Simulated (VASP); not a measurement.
Here is a VASP 6.6.1 calculation.

The input INCAR:

```
PREC = Accurate
ENCUT = 520
EDIFF = 1E-7
ISMEAR = -1
SIGMA = 0.05
LREAL = Auto
LASPH = True
NELM = 60
ALGO = Fast
ISIF = 2
LWAVE = False
LCHARG = False
GGA = PE
NBANDS = 64
```

KPOINTS

```
regular mesh
0
Gamma
  2 2 2
```

POSCAR

```
Ca8H15
1.0
    6.0626370000      0.0000000000      0.0000000000
    0.0000000000      7.3166820000      0.0000000000
    0.0000000000      0.0000000000      6.9401030000
Ca H
8 15
Direct
    0.2278389750      0.1252500792      0.3846050988
    0.2454227426      0.3786541495      0.8978863858
    0.7584033153      0.1252340883      0.0987602057
    0.7394343419      0.3824330482      0.6103874827
    0.2638206774      0.6252562295      0.3949831868
    0.2454116913      0.8718163506      0.8978917172
    0.7709059606      0.6252358651      0.1151524696
    0.7394140537      0.8680855612      0.6103952636
    0.1365597182      0.1252435189      0.0659906633
    0.3533371699      0.3633282135      0.5746077544
    0.9462535857      0.1252555462      0.6038312400
    0.8627234321      0.3753611268      0.9237486821
    0.4781914207      0.3659541306      0.1816014834
    0.5212287986      0.1252089403      0.8333542024
    0.9740251643      0.3903256968      0.3188222134
    0.1529073900      0.6252332683      0.0744960125
    0.3533167168      0.8871647012      0.5746093394
    0.6388563261      0.6252534961      0.4276965342
    0.8627188136      0.8751137469      0.9237519962
    0.0279060086      0.6252525393      0.6755814719
    0.4781442465      0.8845070757      0.1816248260
    0.5271123770      0.6252353184      0.8285623427
    0.9740004226      0.8601956461      0.3188027613
```

Potentials or basis: VASP PAW PBE potentials, release 64 (Ca_sv, H).

The run is started by

```bash
$ cat potpaw_PBE.64/Ca_sv/POTCAR potpaw_PBE.64/H/POTCAR > POTCAR
$ mpirun -np 1 vasp_std > vasp.out
```

Problem. What does it give for the pressure?

Solution. -2.4 GPa.

Problem. Estimate the band gap on the k mesh.

Solution. None (metal or under the smearing width).

Forces on the atoms (eV/Å):
```
Ca   0.016  0.000 -0.023
Ca  -0.022  0.010 -0.029
Ca  -0.035  0.000 -0.025
Ca   0.000 -0.022 -0.015
Ca  -0.015  0.000 -0.016
Ca  -0.023 -0.009 -0.028
Ca  -0.006  0.000 -0.018
Ca   0.000  0.022 -0.014
H   -0.012  0.000 -0.019
H   -0.002  0.001 -0.010
H    0.217  0.000  0.266
H   -0.009  0.004 -0.002
H   -0.015 -0.003 -0.009
H   -0.020  0.000 -0.020
H   -0.011 -0.015  0.005
H   -0.007  0.000 -0.010
H   -0.002 -0.001 -0.010
H   -0.006  0.000 -0.010
H   -0.009 -0.005 -0.002
H   -0.005  0.000  0.001
H   -0.015  0.003 -0.009
H   -0.007  0.000 -0.009
H   -0.011  0.015  0.005
```

Caveat: the k mesh is coarse (spacing up to 0.52 Å⁻¹), so the values aren't converged.

Run time: the PBE single point behind this (23 atoms in its input) took 7.8 min of wall time on one MPI rank of Intel Xeon Platinum 8259CL (Skylake/Cascade Lake). The host was shared with other jobs.
